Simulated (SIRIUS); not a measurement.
Cd2SeS under changes of volume

One of the cells (28.584 Å³/atom); the others are scaled copies at fixed shape and fractional positions:

```
Cd Se S
1.0
     4.32611    0.00000    0.00000
    -2.16306    3.74653    0.00000
     0.00000    0.00000    7.05428
Cd Se S
2 1 1
Direct
  0.33333 0.66667 0.00964
  0.00000 0.00000 0.49023
  0.33333 0.66667 0.62575
  0.00000 0.00000 0.12238
```

The cell comes from a database or a generator and needn't be the stable form of this composition.

- Program: SIRIUS 7.12.0
- Functional: PBEsol
- Potentials or basis: all-electron FP-LAPW
- Cutoff: 178 eV
- Basis: apw+lo standard
- k mesh: 7 × 7 × 4
- Occupations: fermi-dirac, width 0.05 eV
- Spin: no spin polarisation

| volume (Å³/atom) | energy over the lowest point (meV/atom) | gap on the mesh (eV) |
| --- | --- | --- |
| 26.342 | 0.00 | 0.69 |
| 26.902 | ? | ? |
| 27.463 | 7.27 | 0.60 |
| 28.584 | 27.89 | 0.52 |
| 29.144 | 42.27 | 0.47 |
| 29.705 | 58.93 | 0.43 |

**Question.** What does the run at 26.902 Å³/atom give?

**Answer.** Energy over the lowest point 1.60 meV/atom; gap on the mesh 0.64 eV.

Worked out: A Birch-Murnaghan fit of order 3 (a polynomial in V^(-2/3)) to the other rows has its minimum at 26.38 Å³/atom with B0 = V·E''(V) = 57 GPa and B' = 4.9 at fixed shape and positions, which overstates the stiffness. It gives 1.75 meV/atom at 26.902 Å³/atom, against the run's 1.60. A straight line through the other rows of the gap, of slope -2.16 eV per unit of ln V (its deformation potential), gives 0.65 eV, against the run's 0.64.

Energies are extrapolated to zero smearing.

Spin-orbit coupling on Cd, Se is left out.

Run times: 6 timed runs behind this (PBEsol equation of state; inputs of 4 atoms) took 5.2 to 6.1 min of wall time each (median 5.5 min), on one thread of Arm Neoverse V1. The hosts were shared with other jobs, which can slow a run.
